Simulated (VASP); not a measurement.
The system is BPO4.

```xyz
6
Lattice="-2.1660 2.1660 3.3200 2.1660 -2.1660 3.3200 2.1660 2.1660 -3.3200" Properties=species:S:1:pos:R:3 pbc="T T T"
P     0.0000    0.0000    0.0000
O     3.2057    0.5978   -0.8698
O     1.5682    1.0397    4.1898
O    -1.0397    1.5682    2.4502
O     0.5978    1.1263    0.8698
B     0.0000    2.1660    1.6600
```

* Program: VASP 6.6.1
* Task: relaxation of cell and atoms
* Functional: PBE
* Dispersion: D3(BJ)
* Potentials or basis: VASP PAW PBE potentials, release 64 (P, O, B)
* Cutoff: 600 eV
* k mesh: 9 × 9 × 9
* Occupations: fermi-dirac, width 0.05 eV
* Spin: no spin polarisation

At the start: pressure 5.1 GPa; volume 10.38 Å³/atom.

Task: Where does the relaxation end?

Result: Over 16 steps the energy falls by 15.4 meV/atom and the volume is 10.55 Å³/atom (+1.6 %); space group I-4 (No. 82, to 0.05 Å).

Step by step:
| step | energy change (eV) | largest force (eV/Å) | pressure (GPa) | volume (Å³) |
| --- | --- | --- | --- | --- |
| 1 | 0.0000 | 1.4323 | 5.12 | 62.30 |
| 2 | 0.1795 | 2.7438 | -2.18 | 65.34 |
| 3 | -0.0830 | 0.3269 | 1.76 | 63.34 |
| 4 | -0.0831 | 0.3099 | 1.82 | 63.32 |
| 5 | -0.0804 | 0.3558 | -3.11 | 64.44 |
| 6 | -0.0891 | 0.1312 | -0.47 | 63.82 |
| 7 | -0.0915 | 0.0629 | -0.29 | 63.74 |
| 8 | -0.0923 | 0.0248 | -0.12 | 63.66 |
| 9 | -0.0923 | 0.0436 | -0.02 | 63.59 |
| 10 | -0.0924 | 0.0215 | -0.05 | 63.62 |
| 11 | -0.0924 | 0.0191 | 0.04 | 63.55 |
| 12 | -0.0925 | 0.0313 | 0.25 | 63.42 |
| 13 | -0.0925 | 0.0290 | 0.24 | 63.41 |
| 14 | -0.0926 | 0.0219 | 0.20 | 63.37 |
| 15 | -0.0926 | 0.0082 | 0.12 | 63.31 |
| 16 | -0.0926 | 0.0042 | 0.10 | 63.29 |

Final structure:
```cif
data_structure
_symmetry_space_group_name_H-M 'P 1'
_symmetry_Int_Tables_number 1
_cell_length_a 4.5438
_cell_length_b 4.5438
_cell_length_c 4.5438
_cell_angle_alpha 122.799
_cell_angle_beta 122.799
_cell_angle_gamma 85.217
_cell_volume 63.29
loop_
_atom_site_label
_atom_site_type_symbol
_atom_site_fract_x
_atom_site_fract_y
_atom_site_fract_z
_atom_site_occupancy
P1 P 0.00000 0.00000 0.00000 1
O1 O 0.01538 0.61400 0.88325 1
O2 O 0.86787 0.98462 0.59862 1
O3 O 0.73075 0.13213 0.11675 1
O4 O 0.38600 0.26925 0.40138 1
B1 B 0.75000 0.25000 0.50000 1
```

Timing: the PBE+D3(BJ) cell relaxation behind this (6 atoms in its input) needed 12 min on one MPI rank of Intel Xeon 6975P-C (Granite Rapids). Launch command: `mpirun -np 1 vasp_std > vasp.out`. The host was shared with other jobs.
